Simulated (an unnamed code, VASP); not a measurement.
**Two plane-wave programs on Cr**

File INCAR:

```
PREC = Accurate
ENCUT = 520
EDIFF = 1E-6
ISMEAR = 0
SIGMA = 0.1
LREAL = False
LASPH = True
NELM = 60
ALGO = Fast
ISIF = 2
LWAVE = False
LCHARG = False
GGA = PE
NBANDS = 12
```

Contents of KPOINTS:

```
Automatic mesh
0
Gamma
  20 20 20
```

POSCAR

```
Cr
1.0
   -1.4095310448      1.4095310448      1.4095310448
    1.4095310448     -1.4095310448      1.4095310448
    1.4095310448      1.4095310448     -1.4095310448
Cr
1
Direct
    0.0000000000      0.0000000000      0.0000000000
```

Input for the unnamed code:

```yaml
crystal:
  lattice:
    - [-1.4095310448, 1.4095310448, 1.4095310448]
    - [1.4095310448, -1.4095310448, 1.4095310448]
    - [1.4095310448, 1.4095310448, -1.4095310448]
  atoms:
    - { symbol: Cr, position: [0.0, 0.0, 0.0] }
basis:
  ecutwfc: 420
kpoints:
  mp_grid: { grid: [20, 20, 20] }
hamiltonian:
  xc: pbe
scf:
  occupations: { method: gaussian, width: 0.1 }
output:
  forces: true
  stress: true
  eigenvalues: true
```

Alike in both runs: task single point; functional PBE; k mesh 20 × 20 × 20; occupations gaussian, width 0.1 eV; no spin polarisation.

|  | VASP | unnamed code |
| --- | --- | --- |
| version | VASP 6.6.1 | unnamed code |
| potentials or method | VASP PAW PBE potentials, release 64 (Cr_pv) | scalar-relativistic, plane waves, PAW |
| plane-wave cutoff (eV) | 520 | 420 |
| valence electrons in the cell | 12 | 14 |

```csv
,VASP,unnamed code,unnamed code less VASP
gap on the k mesh at the Fermi level (eV),none,none,-
pressure (GPa),8.2,8.4,+0.24
```

A gap of «none» marks a metal or a gap that the smearing closes. With one functional, cell and mesh, what is left measures potentials, basis and numerics. The two sets of potentials don't hold the same shells in valence.

Caveats: the run has no spin polarisation. Spin polarisation is off, so any magnetic state and its effect on volume and gap are missing.

Run times:

|  | unnamed code | VASP |
| --- | --- | --- |
| wall time | 1.6 s | not given |
| run on | 1 thread | 1 core |
| processor | Arm Neoverse V2 | AMD EPYC 7R43 (Zen 3) |
| launch command | `dft run input.yaml --threads 1 --pin off --max-ram 2560MiB --backend cpu --events-out ev --progress --plain --runs-dir out` | `mpirun -np 1 vasp_std > vasp.out` |

Each time is that of a single run on a host shared with other jobs, which can slow it. A run may also have computed things that aren't shown. The unnamed code was a development build. These times show the scale of the cost.
